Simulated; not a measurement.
Varying the input for NbPd₃

All trials start from this input:

```yaml
crystal:
  lattice:
    - [-1.935, 1.935, 3.98]
    - [1.935, -1.935, 3.98]
    - [1.935, 1.935, -3.98]
  atoms:
    - { symbol: Nb, position: [0.0, 0.0, 0.0] }
    - { symbol: Pd, position: [0.75, 0.25, 0.5] }
    - { symbol: Pd, position: [0.25, 0.75, 0.5] }
    - { symbol: Pd, position: [0.5, 0.5, 0.0] }
basis:
  ecutwfc: 420
kpoints:
  mp_grid: { grid: [6, 6, 6] }
hamiltonian:
  xc: pbe
scf:
  occupations: { method: gaussian, width: 0.1 }
output:
  forces: true
  stress: true
  eigenvalues: true
```

Command:

```bash
dft run input.yaml --threads 1 --pin off --max-ram 1331MiB --backend cpu --events-out ev --progress --plain --runs-dir out
```

The run converges in 6 SCF iterations on 30 irreducible k-points: pressure 10.25 GPa, no gap.

Settings here are deliberately varied, not converged. Each trial's input is given as a difference from the reference's; energies are extrapolated to zero smearing where there is one, and pressure is positive in compression.

Trial 1:

```diff
 hamiltonian:
-  xc: pbe
+  xc: pbesol
```

The run converges in 6 SCF iterations on 30 irreducible k-points: pressure 1.08 GPa, no gap.

Trial 2 (origin moved):

```diff
 crystal:
   atoms:
-    - { symbol: Nb, position: [0.0, 0.0, 0.0] }
-    - { symbol: Pd, position: [0.75, 0.25, 0.5] }
-    - { symbol: Pd, position: [0.25, 0.75, 0.5] }
-    - { symbol: Pd, position: [0.5, 0.5, 0.0] }
+    - { symbol: Nb, position: [0.804, 0.057, 0.639] }
+    - { symbol: Pd, position: [1.554, 0.307, 1.139] }
+    - { symbol: Pd, position: [1.054, 0.807, 1.139] }
+    - { symbol: Pd, position: [1.304, 0.557, 0.639] }
 kpoints:
-  mp_grid: { grid: [6, 6, 6] }
+  mp_grid: { grid: [1, 7, 4], shift: [0.5, 0.5, 0.5] }
```

The run converges in 7 SCF iterations on 14 irreducible k-points: energy 146 meV per atom above the reference, pressure 13.23 GPa, largest force 1.494 eV/Å, no gap. It warns that the mesh lowers the symmetry.

Trial 3:

```diff
 basis:
-  ecutwfc: 420
+  ecutwfc: 280
 kpoints:
-  mp_grid: { grid: [6, 6, 6] }
+  mp_grid: { grid: [3, 4, 4] }
 scf:
-  occupations: { method: gaussian, width: 0.1 }
+  occupations: { method: tetrahedron }
+magnetization:
+  spin_polarized: true
```

The run converges in 14 SCF iterations on 26 irreducible k-points: energy 377 meV per atom above the reference, pressure 10.38 GPa, largest force 0.027 eV/Å, no gap, cell moment 0.00 μB. It warns that the printed bands weren't solved further after the SCF; that the cutoff lies under the recommended one, 420 eV for these potentials; that no starting moments were given; that the state wasn't tested for a lower one; that the mesh lowers the symmetry; that forces and stress under tetrahedra may miss the energy's slope.

Wall time of the runs with 4 atoms in the input: PBE single point (3 runs), 5.7 to 11 s each; PBEsol single point, 9.7 s. They ran on one thread (processor not recorded). Each time covers all that its run computed. The program was a development build.
